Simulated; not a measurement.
A run of the program:

The input input.yaml:

```yaml
crystal:
  lattice:
    - [3.628, 0.0, 0.0]
    - [0.0, 3.628, 0.0]
    - [0.0, 0.0, 3.628]
  atoms:
    - { symbol: Tl, position: [0.5, 0.5, 0.5] }
    - { symbol: Mg, position: [0.0, 0.0, 0.0] }
hamiltonian:
  xc: blyp
  pseudopotentials: { kind: paw }
kpoints:
  mp_grid: { grid: [7, 7, 7] }
scf:
  occupations: { method: fermi_dirac, width: 0.05 }
output:
  forces: true
  stress: true
  eigenvalues: true
relax:
  f_tol: 0.01
  max_steps: 40
  cell: { stress_tol: 0.05 }
```

Potentials or basis: built-in PAW.

Command:

```bash
$ dft run input.yaml --threads 2 --pin off --max-ram 5632MiB --backend cpu --events-out ev --progress --plain --runs-dir out
```

Hardware: 2 threads of Arm Neoverse V1 (shared host).

Q: Estimate the wall time of this run.

A: It took 4.4 s on 2 threads of Arm Neoverse V1 (shared host), peak memory 0.3 GiB. Counts: scf iterations 28, plane waves 1045, k points 20, bands 16, ion steps 5.
